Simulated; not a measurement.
**Bi$_{2}$Pd: what symmetry allows forces and stress to be**

```xyz
3
Lattice="-1.6991 1.6991 6.9510 1.6991 -1.6991 6.9510 1.6991 1.6991 -6.9510" Properties=species:S:1:pos:R:3 pbc="T T T"
Bi    0.0000    0.0000    5.3743
Bi    0.0000    0.0000    8.5278
Pd    0.0000    0.0000    0.0000
```

Method: DFT PBEsol, scalar-relativistic, plane waves, PAW.

Plane waves to 420 eV, a k mesh through Γ of 16×16×16 on the computed 3-atom cell and Gaussian smearing (0.10 eV); no spin polarisation.

This distorted cell has space group I4/mmm, with 16 operations.

**Question.** Without a calculation: in which directions can each atom feel a force?

**Answer.** A force must be left unchanged by every operation that keeps its atom in place, so it lies in the space that those operations leave fixed. Atoms that the group maps onto each other feel forces of one size.
```json
{"atom": "Bi1", "site symmetry": "4mm", "operations at the site": "8", "equivalent to atom": "1", "allowed force (Cartesian)": "along (0.00, 0.00, 1.00)"}
{"atom": "Bi2", "site symmetry": "4mm", "operations at the site": "8", "equivalent to atom": "1", "allowed force (Cartesian)": "along (0.00, 0.00, 1.00)"}
{"atom": "Pd3", "site symmetry": "4/mmm", "operations at the site": "16", "equivalent to atom": "3", "allowed force (Cartesian)": "none"}
```

That leaves 1 independent force component of 9. A relaxation in this cell that keeps the symmetry moves the atoms in these directions alone.

**Question.** And the stress tensor?

**Answer.** It must be invariant under the point group, which leaves 2 independent components: yz, xz, xy vanish; xx = yy.

**Question.** Do the computed values obey this?

**Answer.** Yes. Forces (eV/Å):
```
Bi1  0.000  0.000 -1.142
Bi2  0.000  0.000  1.142
Pd3  0.000  0.000  0.000
```

Stress (GPa, compression positive, xx yy zz yz xz xy): 2.75 2.75 4.22 0.00 0.00 0.00. The program imposes the same operations on density, forces and stress, so this confirms the analysis and is no independent test of the calculation.

Spin–orbit coupling is left out, which can shift energies with elements as heavy as these. The cell holds layers, and where no dispersion correction was added their binding is poorly described.

Run time: the PBEsol single point behind this (3 atoms in its input) took 1.7 min of wall time on one thread (processor not recorded). Command: `dft run input.yaml --threads 1 --pin off --max-ram 1331MiB --backend cpu --events-out ev --progress --plain --runs-dir out`. The program was a development build.
